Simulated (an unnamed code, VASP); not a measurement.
This is a calculation of CdO (Monteponite) for VASP 6.6.1.

Contents of INCAR:

```
SYSTEM = CdO
AGGAC = 1.0
AGGAX = 1.0
ALDAC = 0.0
ALDAX = 1.0
ALGO = Normal
EDIFF = 1E-6
EDIFFG = -0.005
ENCUT = 600
GGA = B5
IBRION = 2
ISIF = 3
ISMEAR = -1
IVDW = 12
LASPH = .TRUE.
LCHARG = .FALSE.
LREAL = .FALSE.
LWAVE = .FALSE.
NELM = 100
NSW = 40
PREC = Accurate
SIGMA = 0.05
VDW_A1 = 0.4298
VDW_A2 = 4.2359
VDW_S6 = 1.0
VDW_S8 = 2.6996
```

File KPOINTS:

```
k-points
0
G
  10 10 10
  0 0 0
```

The input POSCAR:

```
CdO
1.0
    0.0000000000      2.3495000000      2.3495000000
    2.3495000000      0.0000000000      2.3495000000
    2.3495000000      2.3495000000      0.0000000000
Cd O
1 1
Direct
    0.0000000000      0.0000000000      0.0000000000
    0.5000000000      0.5000000000      0.5000000000
```

Potentials or basis: VASP PAW PBE potentials, release 64 (Cd, O).

The run is started by

```bash
$ cat potpaw_PBE.64/Cd/POTCAR potpaw_PBE.64/O/POTCAR > POTCAR
$ mpirun -np 1 vasp_std > vasp.out
```

Problem. Translate it to the unnamed code. Potentials there: unnamed-code PAW.

Solution. As run (the cutoff follows the program's own potentials):

input.yaml

```yaml
crystal:
  lattice:
    - [0.0, 2.3495, 2.3495]
    - [2.3495, 0.0, 2.3495]
    - [2.3495, 2.3495, 0.0]
  atoms:
    - { symbol: Cd, position: [0.0, 0.0, 0.0] }
    - { symbol: O, position: [0.5, 0.5, 0.5] }
hamiltonian:
  xc: blyp
  pseudopotentials: { kind: paw }
  dispersion: d3bj
kpoints:
  mp_grid: { grid: [10, 10, 10] }
scf:
  occupations: { method: fermi_dirac, width: 0.05 }
output:
  forces: true
  stress: true
relax:
  f_tol: 0.01
  max_steps: 40
  cell: { stress_tol: 0.05 }
```

Potentials or basis: unnamed-code PAW.

Command:

```sh
$ dft run input.yaml --threads 2 --pin off --max-ram 5632MiB --backend cpu --events-out ev --progress --plain --runs-dir out
```

Both were run:

|  | VASP | unnamed code | unnamed code less VASP |
| --- | --- | --- | --- |
| relaxed volume (Å³/atom) | 13.48 | 13.34 | -0.138 |
| relaxed cell length with the largest relative difference (Å) | 3.366 | 3.354 | -0.0115 |
| energy change over the relaxation (meV/atom) | -8 | -4 | +4.1 |

The two sets of potentials don't hold the same shells in valence.

Caveats: the PAW data sets were made with another functional, which shifts forces and pressure a little (VASP); pairwise dispersion overbinds metals, which lowers pressure and volume (VASP); the plane-wave basis is chosen anew once the cell has moved, so the energies of steps on either side of that aren't comparable (unnamed code); the pressure holds a Pulay correction of +0.6 GPa for the finite cutoff (unnamed code); the PAW data sets come from PBE, with cores solved anew for the run's functional, which leaves a small shift of forces and pressure (unnamed code). Zero-point motion and thermal expansion aren't in these numbers.

Run times:

|  | VASP | unnamed code |
| --- | --- | --- |
| wall time | not given | 3.9 s |
| run on | 1 core | 2 threads |
| processor | Intel Xeon 6975P-C (Granite Rapids) | Arm Neoverse V1 |
| launch command | `mpirun -np 1 vasp_std > vasp.out` | `dft run input.yaml --threads 2 --pin off --max-ram 5632MiB --backend cpu --events-out ev --progress --plain --runs-dir out` |

Each time is that of a single run on a shared host, so it is rough. The unnamed code's time covers its whole relaxation, of 6 steps. The unnamed code was a development build. These times show the scale of the cost.
